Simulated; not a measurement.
# FeN: further runs on the relaxed cell

Aim: for FeN, relax it again with other functionals.

Method: DFT PBE, scalar-relativistic, plane waves, PAW.

2 further runs of the same task are left out: 2 set aside as unsound or not needed.

## (1) Starting point

The structure is cubic, space group F-43m (No. 216). Conventional cell: a = 4.223 Å, b = 4.223 Å, c = 4.223 Å, α = 90.00°, β = 90.00°, γ = 90.00°. Fe (site symmetry -43m) is surrounded by 4 N at 1.83 Å. Around N (site symmetry -43m) lie 4 Fe at 1.83 Å.

Coordinates:

```cif
data_structure
_symmetry_space_group_name_H-M 'F-43m'
_symmetry_Int_Tables_number 216
_cell_length_a 4.2233
_cell_length_b 4.2233
_cell_length_c 4.2233
_cell_angle_alpha 90.000
_cell_angle_beta 90.000
_cell_angle_gamma 90.000
_cell_volume 75.33
loop_
_atom_site_label
_atom_site_type_symbol
_atom_site_symmetry_multiplicity
_atom_site_Wyckoff_symbol
_atom_site_fract_x
_atom_site_fract_y
_atom_site_fract_z
_atom_site_occupancy
Fe1 Fe 4 a 0.00000 0.00000 0.00000 1
N1 N 4 c 0.25000 0.25000 0.25000 1
```

This cell was relaxed beforehand with the same method: volume 9.42 Å³/atom, gap on the mesh none (metal).

## (2) The cell under LDA

Contents of input.yaml:

```yaml
crystal:
  lattice:
    - [0.0, 2.111642008, 2.111642008]
    - [2.111642008, 0.0, 2.111642008]
    - [2.111642008, 2.111642008, 0.0]
  atoms:
    - { symbol: Fe, position: [0.0, 0.0, 0.0] }
    - { symbol: "N", position: [0.75, 0.75, 0.75] }
basis:
  ecutwfc: 420
kpoints:
  mp_grid: { grid: [18, 18, 18] }
hamiltonian:
  xc: lda
scf:
  occupations: { method: gaussian, width: 0.1 }
output:
  forces: true
  stress: true
  eigenvalues: true
  write_density: true
  write_potential: true
  elf: true
  volumetric_format: npy
relax:
  adjacent_minimum: "off"
  f_tol: 0.005
  max_steps: 50
  cell: { stress_tol: 0.05 }
```

Started as:

```bash
$ dft run input.yaml --threads 1 --pin off --max-ram 2560MiB --backend cpu --events-out ev --progress --plain --runs-dir out
```

The log of the run:

```text
Warning: RAYON_NUM_THREADS=1 ignored (pool sized by the plan → 1); use --threads N
Engine: dft, aarch64-unknown-linux-gnu
Pseudopotentials: kind: paw
Pseudopotential: Fe, paw, valence charge 16, recommended cutoff 420 eV (normal), Fe.paw
Pseudopotential: N, paw, valence charge 5, recommended cutoff 420 eV (normal), N.paw
Functional definition: SPW92
  exchange = slater_x
  correlation = pw_c
Crystal: 2 atoms, lattice volume = 18.832 Å³
Basis set: ecut = 420 eV, 339 PW (Γ)
Bands: 15, of which v1, the nominal top of the filled ones, is band 11 counted from 1 (10 counted from 0)
Symmetry: 24 space group operations
Space group: F-43m (ITA 216), of the structure as read, at distance tolerance 2.7e-5 Å
k-points: 195 of 5832 (time reversal used)
Non-local potential: Fe, projectors of the file, l = 0: 3, l = 1: 2, l = 2: 3, l = 3: 1
Non-local potential: N, projectors of the file, l = 0: 2, l = 1: 2, l = 2: 1
PAW form: soft (Blöchl's): semilocal exchange-correlation on the pseudo side does not see the compensation charge
PAW frozen core: Fe, regenerated for the run's functional, and the local potential with it (the file was generated under x = pbe(κ = 0.804, μ = 0.2195149727645171), c = pbe(β = 0.06672455060314922))
PAW frozen core: N, regenerated for the run's functional, and the local potential with it (the file was generated under x = pbe(κ = 0.804, μ = 0.2195149727645171), c = pbe(β = 0.06672455060314922))
PAW one-centre angular grid: Fe, 590 points (default); XC on 64 Gauss nodes
PAW one-centre angular grid: N, 110 points (default); XC on 64 Gauss nodes
Initial density: superposition of atomic densities (neutral atoms: chi_scale 0, normalization atom), corrected by the library's trained network
Initial wavefunctions: pseudopotential atomic-orbital guess
Functional: x = slater, c = lda
SCF iter   1: F=—  HF=-4794.536754 eV  |F-HF|=—  |Δ(HF+E_count)|=         —  Δρ=1.57e-2  dr2=2.56e-2  ethr=1.77e-3  ⟨swp⟩=4.6  Hψ=13079  notcnv=0
preconditioner: auto → none  [metal: Δε(μ)=0.012 eV  Ē_g=10.892 eV  σ=0.100 eV  W_gap=0.07  n_scr=8 (ndim 8)  ℏωp=30.9 eV  f_vac=0.000  D(μ)=1.38/eV (n_scr^D=14)  sad-step TF]
SCF iter   2: F=—  HF=-4794.531111 eV  |F-HF|=—  |Δ(HF+E_count)|=   5.64e-3  Δρ=8.61e-3  dr2=1.21e-2  ethr=1.22e-4  ⟨swp⟩=2.4  Hψ=5518  notcnv=0  defer=6
SCF iter   3: F=—  HF=-4794.528438 eV  |F-HF|=—  |Δ(HF+E_count)|=   2.67e-3  Δρ=2.36e-3  dr2=1.06e-3  ethr=5.77e-5  ⟨swp⟩=1.8  Hψ=3383  notcnv=0  defer=6
SCF iter   4: F=—  HF=-4794.528286 eV  |F-HF|=—  |Δ(HF+E_count)|=   1.52e-4  Δρ=5.03e-4  dr2=4.41e-5  ethr=5.04e-6  ⟨swp⟩=1.0  Hψ=2855  notcnv=0  defer=6
SCF iter   5: F=—  HF=-4794.528275 eV  |F-HF|=—  |Δ(HF+E_count)|=   1.13e-5  Δρ=5.28e-5  dr2=3.98e-7  ethr=2.10e-7  ⟨swp⟩=1.2  Hψ=3001  notcnv=0  defer=6
SCF iter   6: F=-4794.528275 eV  HF=-4794.528275 eV  |F-HF|=4.94e-9  |Δ(HF+E_count)|=   7.25e-9  Δρ=6.69e-6  dr2=5.36e-9  ethr=4.76e-10  ⟨swp⟩=9.8  Hψ=20159  notcnv=0
SCF 1 converged in 6 iterations: F = -4794.528275 eV  dr2 = 5.36e-9
relax step   1: F+E_penalty+E_count = -4794.52827469 eV  Δ(F+E_penalty+E_count) = +0.000e0 eV  max|allowed force component| = 8.645e-17 eV/Å  Δτ_max = 0.0000 Å  P = -16.709 GPa  Ω = 18.832 Å³  (6 SCF iters, dr2 threshold 1.00e-7 eV, accepted)
Crystal: 2 atoms, lattice volume = 18.256 Å³
Initial density: handed on by an earlier stage of this run
Initial wavefunctions: those handed on with the density
iter 1 solved again at ethr=7.35e-5 eV; its pass at ethr=3.10e-3 eV (dr2=1.54e-2 eV) is discarded
SCF iter   1: F=—  HF=-4794.579484 eV  |F-HF|=—  |Δ(HF+E_count)|=         —  Δρ=9.84e-3  dr2=1.48e-2  ethr=7.35e-5  ⟨swp⟩=1.0  Hψ=16734  notcnv=0
preconditioner: auto → none  [metal: Δε(μ)=0.021 eV  Ē_g=11.178 eV  σ=0.100 eV  W_gap=0.12  n_scr=8 (ndim 8)  ℏωp=31.3 eV  f_vac=0.000  D(μ)=1.38/eV (n_scr^D=14)]
SCF iter   2: F=—  HF=-4794.577407 eV  |F-HF|=—  |Δ(HF+E_count)|=   2.08e-3  Δρ=4.18e-3  dr2=2.69e-3  ethr=7.05e-5  ⟨swp⟩=1.0  Hψ=2925  notcnv=0
SCF iter   3: F=—  HF=-4794.577009 eV  |F-HF|=—  |Δ(HF+E_count)|=   3.97e-4  Δρ=3.20e-4  dr2=8.08e-6  ethr=1.28e-5  ⟨swp⟩=1.1  Hψ=3050  notcnv=0
SCF iter   4: F=—  HF=-4794.577005 eV  |F-HF|=—  |Δ(HF+E_count)|=   4.33e-6  Δρ=1.09e-4  dr2=7.92e-7  ethr=3.85e-8  ⟨swp⟩=2.6  Hψ=4825  notcnv=0
iter 5 did not close the SCF: its close was put off for the readings that it lacked (scf_convergence_deferred on its scf_iter line)
SCF iter   5: F=-4794.577005 eV  HF=-4794.577005 eV  |F-HF|=4.78e-9  |Δ(HF+E_count)|=   3.78e-8  Δρ=1.59e-5  dr2=1.69e-8  ethr=3.77e-9  ⟨swp⟩=2.4  Hψ=4396  notcnv=0
SCF iter   6: F=-4794.577005 eV  HF=-4794.577005 eV  |F-HF|=4.55e-12  |Δ(HF+E_count)|=  3.49e-10  Δρ=1.59e-6  dr2=1.67e-10  ethr=8.05e-11  ⟨swp⟩=5.0  Hψ=15610  notcnv=0
SCF 2 converged in 6 iterations: F = -4794.577005 eV  dr2 = 1.67e-10
relax step   2: F+E_penalty+E_count = -4794.57700492 eV  Δ(F+E_penalty+E_count) = -4.873e-2 eV  max|allowed force component| = 3.238e-17 eV/Å  Δτ_max = 0.0000 Å  P = -8.313 GPa  Ω = 18.256 Å³  energy of the carried Pulay correction = +3.327e-3 eV  (6 SCF iters, dr2 threshold 2.00e-7 eV, accepted)
Crystal: 2 atoms, lattice volume = 17.719 Å³
Basis set: ecut = 420 eV, 331 PW (Γ)
iter 1 solved again at ethr=6.89e-5 eV; its pass at ethr=3.10e-3 eV (dr2=1.45e-2 eV) is discarded
SCF iter   1: F=—  HF=-4794.595484 eV  |F-HF|=—  |Δ(HF+E_count)|=         —  Δρ=9.68e-3  dr2=1.39e-2  ethr=6.89e-5  ⟨swp⟩=1.0  Hψ=16757  notcnv=0
preconditioner: auto → none  [metal: Δε(μ)=0.020 eV  Ē_g=11.432 eV  σ=0.100 eV  W_gap=0.11  n_scr=8 (ndim 8)  ℏωp=31.8 eV  f_vac=0.000  D(μ)=1.34/eV (n_scr^D=14)]
SCF iter   2: F=—  HF=-4794.593461 eV  |F-HF|=—  |Δ(HF+E_count)|=   2.02e-3  Δρ=4.10e-3  dr2=2.51e-3  ethr=6.62e-5  ⟨swp⟩=1.0  Hψ=2925  notcnv=0
SCF iter   3: F=—  HF=-4794.593085 eV  |F-HF|=—  |Δ(HF+E_count)|=   3.76e-4  Δρ=3.31e-4  dr2=8.24e-6  ethr=1.20e-5  ⟨swp⟩=1.2  Hψ=3192  notcnv=0
SCF iter   4: F=—  HF=-4794.593085 eV  |F-HF|=—  |Δ(HF+E_count)|=   7.50e-7  Δρ=1.07e-4  dr2=6.69e-7  ethr=3.92e-8  ⟨swp⟩=2.3  Hψ=4458  notcnv=0
iter 5 did not close the SCF: its close was put off for the readings that it lacked (scf_convergence_deferred on its scf_iter line)
SCF iter   5: F=-4794.593085 eV  HF=-4794.593085 eV  |F-HF|=6.04e-9  |Δ(HF+E_count)|=   3.90e-8  Δρ=1.63e-5  dr2=1.77e-8  ethr=3.19e-9  ⟨swp⟩=2.2  Hψ=4638  notcnv=0
SCF iter   6: F=-4794.593085 eV  HF=-4794.593085 eV  |F-HF|=2.82e-11  |Δ(HF+E_count)|=  9.23e-10  Δρ=1.53e-6  dr2=1.51e-10  ethr=8.41e-11  ⟨swp⟩=5.1  Hψ=15733  notcnv=0
SCF 3 converged in 6 iterations: F = -4794.593085 eV  dr2 = 1.51e-10
relax step   3: F+E_penalty+E_count = -4794.59308470 eV  Δ(F+E_penalty+E_count) = -1.608e-2 eV  max|allowed force component| = 2.313e-17 eV/Å  Δτ_max = 0.0000 Å  P = +0.853 GPa  Ω = 17.719 Å³  energy of the carried Pulay correction = +6.520e-3 eV  (6 SCF iters, dr2 threshold 2.00e-7 eV, accepted)
[... 13 lines left out ...]
relax step   4: F+E_penalty+E_count = -4794.59291508 eV  Δ(F+E_penalty+E_count) = +1.696e-4 eV  max|allowed force component| = 3.585e-17 eV/Å  Δτ_max = 0.0000 Å  P = -0.037 GPa  Ω = 17.768 Å³  energy of the carried Pulay correction = +6.227e-3 eV  (6 SCF iters, dr2 threshold 2.00e-7 eV, accepted)
[... 11 lines left out ...]
relax step   5: F+E_penalty+E_count = -4794.58789403 eV  Δ(F+E_penalty+E_count) = +5.021e-3 eV  max|allowed force component| = 3.007e-17 eV/Å  Δτ_max = 0.0000 Å  P = -0.405 GPa  Ω = 17.768 Å³  stress off target by 4.05e-1 GPa  SCF on the basis re-selected at this cell (its energy is not comparable with the rows above)  (6 SCF iters)
[... 14 lines left out ...]
relax step   6: F+E_penalty+E_count = -4794.58806504 eV  Δ(F+E_penalty+E_count) = -1.710e-4 eV  max|allowed force component| = 3.123e-17 eV/Å  Δτ_max = 0.0000 Å  P = -0.001 GPa  Ω = 17.745 Å³  energy of the carried Pulay correction = +1.430e-4 eV  (6 SCF iters, dr2 threshold 2.00e-7 eV, accepted)
iter 1 solved again at ethr=1.52e-8 eV; its pass at ethr=3.10e-3 eV (dr2=3.19e-6 eV) is discarded
SCF iter   1: F=—  HF=-4794.587967 eV  |F-HF|=—  |Δ(HF+E_count)|=         —  Δρ=8.77e-6  dr2=4.24e-9  ethr=1.52e-8  ⟨swp⟩=3.1  Hψ=22331  notcnv=0
SCF iter   2: F=—  HF=-4794.587970 eV  |F-HF|=—  |Δ(HF+E_count)|=   3.72e-6  Δρ=4.18e-6  dr2=8.23e-10  ethr=2.02e-11  ⟨swp⟩=2.1  Hψ=4487  notcnv=0
SCF iter   3: F=—  HF=-4794.587970 eV  |F-HF|=—  |Δ(HF+E_count)|=  1.18e-10  Δρ=6.56e-7  dr2=4.42e-11  ethr=3.92e-12  ⟨swp⟩=1.0  Hψ=2926  notcnv=0
iter 4 did not close the SCF: its close was put off for the readings that it lacked (scf_convergence_deferred on its scf_iter line)
SCF iter   4: F=-4794.587970 eV  HF=-4794.587970 eV  |F-HF|=1.82e-12  |Δ(HF+E_count)|=  2.18e-11  Δρ=1.43e-7  dr2=1.70e-12  ethr=1.00e-12  ⟨swp⟩=2.6  Hψ=4138  notcnv=0
iter 5 did not close the SCF: its close was put off for the readings that it lacked (scf_convergence_deferred on its scf_iter line)
SCF iter   5: F=-4794.587970 eV  HF=-4794.587970 eV  |F-HF|=0.00e0  |Δ(HF+E_count)|=  1.82e-12  Δρ=3.29e-8  dr2=1.15e-13  ethr=1.00e-12  ⟨swp⟩=1.0  Hψ=2925  notcnv=0
iter 6 did not close the SCF: its close was put off for the readings that it lacked (scf_convergence_deferred on its scf_iter line)
SCF iter   6: F=-4794.587970 eV  HF=-4794.587970 eV  |F-HF|=0.00e0  |Δ(HF+E_count)|=    0.00e0  Δρ=4.06e-9  dr2=2.04e-15  ethr=1.00e-12  ⟨swp⟩=1.0  Hψ=2925  notcnv=0
iter 7 did not close the SCF: its close was put off for the readings that it lacked (scf_convergence_deferred on its scf_iter line)
SCF iter   7: F=-4794.587970 eV  HF=-4794.587970 eV  |F-HF|=1.82e-12  |Δ(HF+E_count)|=  9.09e-13  Δρ=3.60e-10  dr2=1.85e-17  ethr=1.00e-12  ⟨swp⟩=1.0  Hψ=2925  notcnv=0
SCF iter   8: F=-4794.587970 eV  HF=-4794.587970 eV  |F-HF|=0.00e0  |Δ(HF+E_count)|=    0.00e0  Δρ=1.10e-10  dr2=1.53e-18  ethr=1.00e-12  ⟨swp⟩=1.5  Hψ=7251  notcnv=0
SCF 7 converged in 8 iterations: F = -4794.587970 eV  dr2 = 1.53e-18
relax step   7: F+E_penalty+E_count = -4794.58797048 eV  Δ(F+E_penalty+E_count) = +9.457e-5 eV  max|allowed force component| = 3.585e-17 eV/Å  Δτ_max = 0.0000 Å  P = -0.008 GPa  Ω = 17.745 Å³  stress off target by 7.63e-3 GPa  SCF on the basis re-selected at this cell (its energy is not comparable with the rows above)  (8 SCF iters)
basis re-selected at this cell: Δ(F+E_penalty+E_count) = +9.457e-5 eV, ΔP = -0.007 GPa vs the last step (what re-selecting the basis moved, of the pressure what is left beyond the Pulay correction that the steps carried, after the strain that the cell walked since its last selection, with what the two solves' SCF thresholds leave and, on support functions, any second-order correction that the steps lacked; it is no measure of the basis error at this ecutwfc). This SCF's stress stands 7.63e-3 GPa from its target on what of the cell is left free (relax.cell.stress_tol is 5.00e-2 GPa) and its largest allowed force component is 3.59e-17 eV/Å (relax.f_tol is 5.00e-3 eV/Å): within both
SCF converged after 8 iterations
Free energy (F): -4794.587970 eV
Harris-Foulkes:  -4794.587970 eV  (|F-HF|=0.00e0)
Internal energy: -4794.581376 eV  (E = F + TS)
E sigma→0 (E₀):  -4794.584673 eV
Entropy (-TS):   -0.006594 eV (-3.297 meV/atom)
Fermi energy:    15.791758 eV
--- Per-component energies (eV) ---
  E_band       = -235.118299
  E_kinetic    = 487.133787
  E_local      = -2527.124646  (includes V_loc(G=0)·N_el)
  E_nonlocal   = 266.172591
  E_hartree    = 1041.316275
  E_xc         = -177.904385
  E_vxc        = -229.307925  (∫ρ·V_xc dr)
  E_paw        = -1421.242849  (= ΣΔE_a)
  E_vpaw       = -314.625604  (= ΣTr[D̂ρ^β])
  E_aug_tail   = 0.000947  (compensation charges beyond the density's cutoff)
  E_ewald      = -2463.414677
  E_core_change = 0.481580  (= ΣΔE_core)
  E_smearing   = -0.006594  (= −TS)
  E_closure    = 0.000000  (closes the sum)
  Σ components = -4794.587970   (vs F -4794.587970, Δ=0.00e0)
--- Forces (eV/Å), atoms counted from 1 ---
  atom   1  Fe     0.00000000    -0.00000000     0.00000000
  atom   2  N     -0.00000000     0.00000000     0.00000000
  max |Σ_I F_I| component: 7.63e-17 eV/Å
--- Stress (GPa, compression-positive) ---
       -0.007634       0.000000       0.000000
        0.000000      -0.007634      -0.000000
        0.000000      -0.000000      -0.007634
  P = ⅓ Tr σ = -0.0076 GPa (-0.076 kbar)
--- Band table (eV; the first three rows and the last of 195) ---
  k-point 0: bands = ["-70.9157", "-37.3651", "-37.3651", "-37.3651", "-1.7201", "9.5343", "9.5343", "9.5343", "14.5281", "14.5281", "19.9428", "20.0539", "20.0539", "20.0539", "32.3601"]
  k-point 1: bands = ["-70.9153", "-37.3689", "-37.3657", "-37.3657", "-1.6715", "9.4753", "9.5556", "9.5556", "14.5143", "14.5143", "19.7821", "20.0206", "20.0206", "20.2309", "31.9518"]
  k-point 2: bands = ["-70.9141", "-37.3796", "-37.3673", "-37.3673", "-1.5297", "9.3154", "9.6168", "9.6168", "14.4801", "14.4801", "19.3954", "19.9208", "19.9208", "20.6611", "30.9861"]
  k-point 194: bands = ["-70.8977", "-37.4594", "-37.4360", "-37.4120", "0.6401", "8.6647", "10.2892", "11.3001", "13.0531", "14.3726", "15.5110", "16.2799", "17.5208", "25.6117", "28.7416"]
--- Relaxed structure (5 steps of the walk, 5 accepted, 2 SCFs on fresh bases) ---
  F+E_penalty+E_count = -4794.58797048 eV   max|allowed force component| = 3.585e-17 eV/Å   (the final SCF, on the basis selected at the relaxed cell)
  cell:  # Å, volume = 17.7454 Å³
    - [-9.679391562497135e-34, 2.0702304328966217, 2.0702304328966217]
    - [2.0702304328966217, -3.553953804010495e-33, 2.0702304328966217]
    - [2.0702304328966217, 2.0702304328966217, -1.6177244106472563e-33]
  atoms:
    - { symbol: Fe, position: [3.479578132895266e-35, 8.68113179230866e-35, 9.82119834779653e-35] }
    - { symbol: N, position: [0.7500000000000001, 0.7500000000000001, 0.7500000000000001] }
```

Run time: 46 s. Hardware: 1 thread of Arm Neoverse V1, shared host; peak memory 0.39 GiB.

Step by step:

```
step  E - E(step 1) (eV/cell)  largest force component (eV/Å)  pressure (GPa)  volume (Å³)
   1                   0.0000                          0.0000          -16.71        18.83
   2                  -0.0487                          0.0000           -8.31        18.26
   3                  -0.0648                          0.0000            0.85        17.72
   4                  -0.0646                          0.0000           -0.04        17.77
   5                  -0.0596                          0.0000           -0.40        17.77
   6                  -0.0598                          0.0000            0.00        17.75
   7                  -0.0597                          0.0000           -0.01        17.75
```

Step 1 is the start. Steps 5, 7 each repeat the geometry before them on a plane-wave basis chosen anew, so the energy can jump there without any move.

Lengths and angles in the start's conventional setting:

|  | before | after | change |
| --- | --- | --- | --- |
| a (Å) | 4.223 | 4.140 | -2.0 % |
| b (Å) | 4.223 | 4.140 | -2.0 % |
| c (Å) | 4.223 | 4.140 | -2.0 % |
| volume (Å³/atom) | 9.42 | 8.87 | -5.8 % |
| shortest distance (Å) | 1.829 | 1.793 | -2.0 % |
| space group (0.01 Å) | F-43m | F-43m | same |

Forces and stress were held to the start's 24 operations: a distortion of lower symmetry was not tested.

Axes a, b and c in the maps are those of this run's conventional cell (a, b, c = 4.140, 4.140, 4.140 Å).

Density in a lattice plane of the grid's cell (edges 4.14 and 4.14 Å, at 0.000 of the third edge), which holds Fe.

Values in e/Å³, 12 rows by 12 columns:
```
16.77  8.09  1.56  0.37  0.18  0.11  0.08  0.11  0.18  0.37  1.57  8.10
 2.97  1.56  0.58  0.36  0.25  0.18  0.16  0.18  0.25  0.36  0.57  1.57
 0.40  0.37  0.36  0.38  0.36  0.37  0.40  0.36  0.36  0.38  0.36  0.37
 0.16  0.18  0.25  0.36  0.58  1.56  2.97  1.57  0.57  0.36  0.25  0.18
 0.08  0.11  0.18  0.37  1.56  8.09 16.78  8.09  1.57  0.36  0.18  0.11
 0.07  0.08  0.16  0.40  2.97 16.77 35.50 16.78  2.97  0.40  0.16  0.08
 0.08  0.11  0.18  0.37  1.57  8.10 16.77  8.09  1.56  0.37  0.18  0.11
 0.16  0.18  0.25  0.36  0.57  1.57  2.97  1.56  0.58  0.36  0.25  0.18
 0.40  0.36  0.36  0.38  0.36  0.37  0.40  0.37  0.36  0.38  0.36  0.37
 2.97  1.57  0.57  0.36  0.25  0.18  0.16  0.18  0.25  0.36  0.58  1.56
16.78  8.09  1.57  0.36  0.18  0.11  0.08  0.11  0.18  0.37  1.56  8.09
35.50 16.78  2.97  0.40  0.16  0.08  0.07  0.08  0.16  0.40  2.97 16.77
```
Columns run along the first of these edges and rows up along the second, over one cell in 12 and 12 even steps from the bottom left corner. Atoms in the plane (fractional): Fe at (0.00, 0.00), Fe at (0.50, 0.50).

ELF in the same plane.

Ten even steps from '0' (0.02) to '9' (0.90):
```
987532111000000011123578
765321121100000112112356
543212232110001123221234
322123443211111234432122
111234443211111234443211
111234432122322123443211
001223221234543212232210
000112112356765321121100
000011123578987532111000
000001124689998642110000
000011123578987532111000
000112112356765321121100
001123221234543212232110
111234432122322123443211
111234443211111234443211
322123443211111234432122
543212232210001223221234
765321121100000112112356
987532111000000011123578
998642110000000001124689
```
Columns run along the first of these edges and rows up along the second, over one cell in 24 and 20 even steps from the bottom left corner. Atoms in the plane (fractional): Fe at (0.00, 0.00), Fe at (0.50, 0.50).

Both are smooth fields of the valence electrons: close to the nuclei they are not physical.

Outside the cores ELF peaks at 0.82 on the N–Fe line, 0.6 Å from N; 0.81 in the shell around N, 0.6 Å from N.

(Part 1 of 3 ends here.)
